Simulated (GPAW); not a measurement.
TePd:

```
Te Pd
1.0
     4.15210    0.00000    0.00000
    -2.07605    3.59582    0.00000
     0.00000    0.00000    5.67190
Te Pd
2 2
Direct
  0.66667 0.33333 0.75000
  0.33333 0.66667 0.25000
  0.00000 0.00000 0.50000
  0.00000 0.00000 0.00000
```

| Quantity | Value |
| --- | --- |
| Program | GPAW 26.7.0 |
| Task | single point |
| Functional | PBEsol |
| Potentials or basis | PAW data sets generated in the run's folder for this functional |
| Cutoff | 600 eV |
| Basis | pw |
| k mesh | 7 × 7 × 5 |
| Occupations | fermi-dirac, width 0.05 eV |
| Spin | no spin polarisation |

On this cell: pressure -1.1 GPa; largest force under 0.003 eV/Å; band gap on the k mesh none (metal or under the smearing width).

The same run follows on a disturbed copy (atoms moved at random, drawn with an rms of 0.05 Å):

```
Te Pd
1.0
     4.15210    0.00000    0.00000
    -2.07605    3.59582    0.00000
     0.00000    0.00000    5.67190
Te Pd
2 2
Direct
  0.66944 0.33727 0.74893
  0.33547 0.66746 0.24351
  0.01528 0.01172 0.50876
  0.98641 0.00465 0.00052
```

Task: What does the disturbed cell give?

Result: The energy (extrapolated to zero smearing) moves by +6.1 meV/atom; pressure -0.9 GPa; largest force 0.420 eV/Å; band gap on the k mesh none (metal or under the smearing width).

Forces on the atoms (eV/Å):
```
Te  -0.034  0.074  0.029
Te  -0.122  0.073  0.236
Pd  -0.049 -0.098 -0.406
Pd   0.205 -0.049  0.140
```

Stress tensor (GPa, compression positive):
```
-0.52  0.18  0.01
 0.18 -0.69 -0.01
 0.01 -0.01 -1.41
```

Cost: of two timed runs behind this (PBEsol single point; inputs of 4 atoms), the shorter needed 38 s of wall time and the longer 74 s, on 1 to 4 threads or MPI ranks of AMD EPYC 9R45 (Zen 5) or Arm Neoverse V2. The hosts were shared, so the times are rough.
